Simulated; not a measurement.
# Run, LuBRh₃

The input, for the program (plane waves, PAW):

```yaml
crystal:
  lattice:
    - [4.13236104, 0.0, 0.0]
    - [0.0, 4.13236104, 0.0]
    - [0.0, 0.0, 4.13236104]
  atoms:
    - { symbol: Rh, position: [0.0, 0.5, 0.5] }
    - { symbol: Rh, position: [0.5, 0.0, 0.5] }
    - { symbol: Rh, position: [0.5, 0.5, 0.0] }
    - { symbol: Lu, position: [0.0, 0.0, 0.0] }
    - { symbol: B, position: [0.5, 0.5, 0.5] }
kpoints:
  mp_grid: { grid: [4, 4, 4], shift: [0.5, 0.5, 0.5] }
  band_path:
    path:
      - [0.0, 0.0, 0.0]
      - [0.0, 0.5, 0.0]
      - [0.5, 0.5, 0.0]
      - [0.0, 0.0, 0.0]
      - [0.5, 0.5, 0.5]
      - [0.0, 0.5, 0.0]
    npoints: 10
magnetization:
  spin_polarized: true
scf:
  occupations: { method: fermi_dirac }
  lower_state_search: "off"
  max_iter: 200
hamiltonian:
  pseudopotentials: { kind: paw }
  xc: pbe
  hubbard:
    projectors: all-electron-ortho-atomic
    sites: [{ species: Rh, l: d, u: 2.26, j: 0.85 }]
basis:
  ecutwfc: 420
  fft_grid_basis: typed
output:
  forces: true
  stress: true
  eigenvalues: true
  bader: true
  populations: true
  elf: true
  write_potential: true
  volumetric_format: npy
  dos:
    e_range: [-12, 8]
    de: 0.05
    projected: { site_lists: { B: [B], Lu: [Lu], Rh: [Rh] } }
checkpoint:
  read: saved_state
```

The saved state is an earlier solution for the same cell, perhaps on another mesh. The state carries no moments; the state need not be the lowest.

Parts of the output:

```
SCF iter   1: F=—  Δρ=6.35e-3  dr2=7.44e-3  dr2_m=0.00e0  M=0.000 μB ∫|m|=0.000 μB
SCF iter   2: F=—  Δρ=4.51e-3  dr2=3.70e-3  dr2_m=0.00e0  M=0.000 μB ∫|m|=0.000 μB
SCF iter   3: F=—  Δρ=2.15e-4  dr2=3.54e-5  dr2_m=0.00e0  M=0.000 μB ∫|m|=0.000 μB
SCF iter   4: F=—  Δρ=8.79e-5  dr2=1.15e-5  dr2_m=0.00e0  M=0.000 μB ∫|m|=0.000 μB
SCF iter   5: F=—  Δρ=3.38e-5  dr2=2.66e-6  dr2_m=0.00e0  M=0.000 μB ∫|m|=0.000 μB
SCF iter   6: F=—  Δρ=2.31e-5  dr2=5.87e-7  dr2_m=0.00e0  M=0.000 μB ∫|m|=0.000 μB
SCF iter   7: F=-34097.9746 eV  Δρ=6.62e-6  dr2=4.04e-8  dr2_m=0.00e0  M=0.000 μB ∫|m|=0.000 μB
Magnetization: 0.0000 μB (39.5000 up, 39.5000 down)
Absolute magnetization: 0.0000 μB (∫|ρ↑−ρ↓|)
Spin contamination: 0.0000 ħ² per cell (⟨S²⟩ above its minimum at these occupations)
Per-site moments (μB) at R_I (Å): [(0.0, 0.8523), (0.0, 0.8523), (0.0, 0.8523), (0.0, 1.2053), (0.0, 0.8523)]
Free energy (F): -34097.9746 eV
Harris-Foulkes:  -34097.9746 eV  (|F-HF|=8.91e-9)
Internal energy: -34097.8734 eV  (E = F + TS)
E sigma→0 (E₀):  -34097.9240 eV
Entropy (-TS):   -0.1012 eV (-20.235 meV/atom)
Fermi energy:    19.2075 eV
--- Stress (GPa, compression-positive) ---
        6.1973       0.0000       0.0000
        0.0000       6.1973       0.0000
        0.0000       0.0000       6.1973
  P = ⅓ Tr σ = 6.1973 GPa (61.973 kbar)
--- Löwdin populations: 5 sites ---
  site symbol       q [e]    m [muB]
     0     Rh     16.8084     0.0000
     1     Rh     16.8084     0.0000
     2     Rh     16.8084     0.0000
     3     Lu     24.7217     0.0000
     4      B      3.5953     0.0000
  spilling = 0.0033 (of n_electrons = 79.0000)
```

Origin: a database entry at a rescaled volume. Caveats: the input typed no starting moments; the k mesh is coarse if the cell is a metal.

Run time: the run behind this (5 atoms in its input) took 46 s (wall time) on one thread (processor not recorded). The program was a development build.
